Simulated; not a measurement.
AlCu:

```
Cu Al
1.0
     2.99751    0.00000    0.00000
     0.00000    2.99751    0.00000
     0.00000    0.00000    2.99751
Cu Al
1 1
Direct
  0.50000 0.50000 0.50000
  0.00000 0.00000 0.00000
```

The cell comes from a database or a generator and needn't be the stable form of this composition.

```yaml
Program: an electronic-structure code
Task: relaxation of cell and atoms
Functional: r2SCAN
Potentials_or_basis: all-electron LAPW, scalar-relativistic
Basis_error_allowed: 0.001 eV/atom
k_mesh: 9 × 9 × 9
Occupations: fermi-dirac, width 0.05 eV
Spin: no spin polarisation
```

At the start: volume 13.47 Å³/atom.

Task: Where does the relaxation end?

Result: Over 5 steps the energy falls by 8.3 meV/atom and the volume is 12.94 Å³/atom (-3.9 %); space group Pm-3m (No. 221, to 0.05 Å).

The path:
```
step  energy change (eV)  largest force (eV/Å)  volume (Å³)
   1              0.0000                0.0000        26.93
   2             -0.0154                0.0000        26.15
   3             -0.0165                0.0000        25.86
   4             -0.0165                0.0000        25.88
   5             -0.0165                0.0000        25.88
```

Final structure:
```
Cu Al
1.0
     2.95782    0.00000    0.00000
     0.00000    2.95782    0.00000
     0.00000    0.00000    2.95782
Cu Al
1 1
Direct
  0.50000 0.50000 0.50000
  0.00000 0.00000 0.00000
```

Run time: the r2SCAN cell relaxation behind this (2 atoms in its input) needed 21 s on one thread of Arm Neoverse V2, with a peak memory of 0.34 GiB. The command was `dft run input.yaml --threads 1 --pin off --max-ram 3072MiB --backend cpu --events-out ev --progress --plain --runs-dir out`. The host was shared, and the program was a development build.
